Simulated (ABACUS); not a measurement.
The system is SiRu.

```xyz
2
Lattice="2.9161 0.0000 0.0000 0.0000 2.9161 0.0000 0.0000 0.0000 2.9161" Properties=species:S:1:pos:R:3 pbc="T T T"
Ru    0.0000    0.0000    0.0000
Si    1.4581    1.4581    1.4581
```

The cell comes from a database or a generator and needn't be the stable form of this composition.

Base run:

```yaml
Program: ABACUS 3.10.1
Functional: PBE
Potentials_or_basis: PseudoDojo NC SR 0.4.1 PBE standard
Cutoff: 1361 eV
Density_cutoff: 5442 eV
Basis: DZP LCAO (the cutoffs set its grid)
k_mesh: 9 × 9 × 9
Occupations: fermi-dirac, width 0.05 eV
Spin: no spin polarisation
```

Its results: band gap on the k mesh none (metal or under the smearing width); pressure 7.7 GPa.

The run is repeated on the same cell with these changes: basis from DZP LCAO (the cutoffs set its grid) to TZDP LCAO (the cutoffs set its grid); orbital files from Ru Ru_confined-atom_7au_3s2p2d1f.orb, Si Si_confined-atom_7au_2s2p1d.orb to Ru Ru_confined-atom_7au_4s3p3d1f.orb, Si Si_confined-atom_7au_3s3p2d1f.orb. What comes out?

Band gap on the k mesh none (metal or under the smearing width); pressure 6.4 GPa.

Caveats: the atomic orbitals were generated for these runs and aren't a published set; the basis of atomic orbitals isn't converged, which shifts pressures, moduli and gaps.

Of two timed runs behind this (PBE single point; inputs of 2 atoms), the shorter needed 4 s of wall time and the longer 8.3 s, on 4 MPI ranks of AMD EPYC 7B13 (Zen 3). Launch command: `OMP_NUM_THREADS=1 mpirun -np 4 abacus > log`. The hosts were shared with other jobs, which can slow a run.
